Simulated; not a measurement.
**HgSe: equation of state**

One table from this session's results is given with a row withheld; the runs are named, their logs left out.

Method: DFT PBEsol, scalar-relativistic.

## The structure to begin with

It takes space group F-43m (No. 216, cubic). Conventional cell: a = 6.072 Å, b = 6.072 Å, c = 6.072 Å, α = 90.00°, β = 90.00°, γ = 90.00°. Hg (site symmetry -43m) is surrounded by 4 Se at 2.63 Å. Se (site symmetry -43m) has 4 Hg at 2.63 Å as nearest neighbours.

As a file:

```xyz
2
Lattice="0.0000 3.0360 3.0360 3.0360 0.0000 3.0360 3.0360 3.0360 0.0000" Properties=species:S:1:pos:R:3 pbc="T T T"
Hg    0.0000    0.0000    0.0000
Se    4.5540    4.5540    4.5540
```

Atoms are numbered in the order of the input: Hg1, Se2.

Set-up of the first run:

Input file input.yaml:

```yaml
crystal:
  lattice:
    - [0.0, 2.9949679431, 2.9949679431]
    - [2.9949679431, 0.0, 2.9949679431]
    - [2.9949679431, 2.9949679431, 0.0]
  atoms:
    - { symbol: Hg, position: [0.0, 0.0, 0.0] }
    - { symbol: Se, position: [0.75, 0.75, 0.75] }
kpoints:
  mp_grid: { grid: [9, 9, 9] }
  band_path:
    path:
      - [0.0, 0.0, 0.0]
      - [-0.5, -0.5, 0.0]
      - [-0.375, -0.375, 0.25]
      - [-0.375, 0.0, 0.375]
      - [0.0, 0.0, 0.0]
      - [0.0, 0.0, 0.5]
      - [-0.5, -0.25, 0.25]
      - [-0.5, -0.5, 0.0]
    npoints: 5
scf:
  occupations: { method: fermi_dirac, width: 0.02 }
hamiltonian:
  xc: pbesol
  pseudopotentials: { kind: all_electron, lapw: { basis_error: 0.00025 } }
output:
  forces: true
  stress: true
  eigenvalues: true
```

On the command line:

```
dft run input.yaml --threads 1 --pin off --max-ram 3072MiB --backend cpu --events-out ev --progress --plain --runs-dir out
```

Steps of the session up to this table: Volume × 0.96, LAPW; Volume × 0.96, PAW; Volume × 0.96, crystal datasets; Volume × 0.99, LAPW; Volume × 0.99, PAW; Volume × 0.99, crystal datasets; Volume × 1.02, LAPW; Volume × 1.02, PAW; Volume × 1.02, crystal datasets; Volume × 1.06, LAPW; Volume × 1.06, PAW; Volume × 1.06, crystal datasets.

One table of the session follows, with a row left open; its other results are not shown here.

| method | volume (Å³/atom) | pressure (GPa) |
| --- | --- | --- |
| LAPW | 26.864 | 4.38 |
| LAPW | 27.704 | 2.30 |
| LAPW | 28.543 | 0.55 |
| LAPW | 29.663 | -1.35 |
| PAW | 26.864 | 4.37 |
| PAW | 27.704 | ? |
| PAW | 28.543 | 0.54 |
| PAW | 29.663 | -1.36 |
| crystal datasets | 26.864 | 4.38 |
| crystal datasets | 27.704 | 2.30 |
| crystal datasets | 28.543 | 0.55 |
| crystal datasets | 29.663 | -1.35 |

Q: Estimate the row for PAW, 27.704 from the others.

The run gave: pressure (GPa): 2.29. In the column «pressure (GPa)» it lies between crystal datasets, 28.543 (0.55) and LAPW, 27.704 (2.30).

Limits of these values: Warnings in the runs' records: gradients without spin orbit, crystal datasets made.

Time and hardware: 12 timed runs behind this (inputs of 2 atoms) took 3.2 to 30 s of wall time each (median 5.6 s), on one thread of Intel Xeon 6975P-C (Granite Rapids). The hosts were shared with other jobs. The program was a development build.
